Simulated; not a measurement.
**Y2SO2: what symmetry allows forces and stress to be**

```xyz
5
Lattice="3.8159 0.0000 0.0000 -1.9080 3.3047 0.0000 0.0000 0.0000 7.2334" Properties=species:S:1:pos:R:3 pbc="T T T"
Y     1.9080    1.1016    5.1951
Y     0.0000    2.2031    2.0383
S     0.0000    0.0000    0.0000
O     0.0000    2.2031    4.5020
O     1.9080    1.1016    2.7314
```

Theory: DFT PBEsol, scalar-relativistic, plane waves, PAW.

Cutoff 420 eV; k points 9×9×4 on the computed 5-atom cell (Γ-centred); Gaussian smearing, width 0.02 eV; no spin polarisation.

This distorted cell has space group P-3m1, with 12 operations.

Q: Without a calculation: in which directions can each atom feel a force?

A: A force must be left unchanged by every operation that keeps its atom in place, so it lies in the space that those operations leave fixed. Atoms that the group maps onto each other feel forces of one size.
```csv
atom,site symmetry,operations at the site,equivalent to atom,allowed force (Cartesian)
Y1,3m.,6,1,"along (0.00, 0.00, 1.00)"
Y2,3m.,6,1,"along (0.00, 0.00, 1.00)"
S3,-3m.,12,3,none
O4,3m.,6,4,"along (0.00, 0.00, 1.00)"
O5,3m.,6,4,"along (0.00, 0.00, 1.00)"
```

That leaves 2 independent force components of 15. A relaxation in this cell that keeps the symmetry moves the atoms in these directions alone.

Q: And the stress tensor?

A: It must be invariant under the point group, which leaves 2 independent components: yz, xz, xy vanish; xx = yy.

Q: Do the computed values obey this?

A: Yes. Forces (eV/Å):
```
Y1   0.000  0.000 -0.747
Y2   0.000  0.000  0.747
S3   0.000  0.000  0.000
O4   0.000  0.000  0.563
O5   0.000  0.000 -0.563
```

Stress (GPa, compression positive, xx yy zz yz xz xy): -10.21 -10.21 -18.27 0.00 0.00 0.00. The program imposes the same operations on density, forces and stress, so this confirms the analysis and is no independent test of the calculation.

The PBEsol single point behind this (5 atoms in its input) took 4.7 s on one thread (processor not recorded). The program was a development build.
